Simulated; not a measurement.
6 insulators and semiconductors (one withheld from the table), relaxed with r2SCAN and computed in a plane-wave code, in order of their electronic dielectric constant. Computed values for non-magnetic cells; some structures come from databases, others from prototypes and may be hypothetical.

```tsv
solid	mean ε∞, r2SCAN	gap, r2SCAN (eV)	gap, HSE06 (eV)	gap, PBE0 (eV)	PBE0 − HSE06 (eV)
NaCl (CsCl type)	2.6	4.92	5.43	6.15	+0.72
Y5LuO9 (B-type sites, Cm)	4.0	4.45	5.56	6.31	+0.75
AgI (P6_3mc)	4.6	1.86	2.53	3.19	+0.66
ZrTiO4 (tetragonal HfO2 sites, P-4m2)	6.2	2.81	3.95	4.70	+0.75
YN (Fm-3m)	9.6	0.58	1.09	1.76	+0.67
```

Question: Al3GaO6 (corundum sites, R3) has a = 4.816 Å, c = 13.103 Å and an r2SCAN gap of 5.77 eV. Estimate its row.

Answer:
```json
{"solid": "Al3GaO6 (corundum sites, R3)", "mean ε∞, r2SCAN": "3.3", "gap, r2SCAN (eV)": "5.77", "gap, HSE06 (eV)": "6.84", "gap, PBE0 (eV)": "7.58", "PBE0 − HSE06 (eV)": "+0.74"}
```

HSE06 opens the r2SCAN gap by 0.51 to 1.15 eV; the correlation with 1/ε∞ is -0.05, and six solids can't settle a trend.

Spin-orbit coupling is left out, which matters wherever the heavy atoms make up the band edges.

The meshes of the hybrids are coarse, so their gaps aren't converged to the digits shown.

For a response run the program warns that the ground state's bands aren't all converged, so ε∞ carries an extra error.

Timing: 45 timed runs behind this (inputs of 2 to 15 atoms) took 0.93 s to 4.9 min of wall time each (median 19 s), on 2 to 4 threads of various AMD EPYC, Arm Neoverse and Intel Xeon processors, plus one NVIDIA H100 GPU for 12 of the runs. The hosts were shared, so the times are rough. The program was a development build.
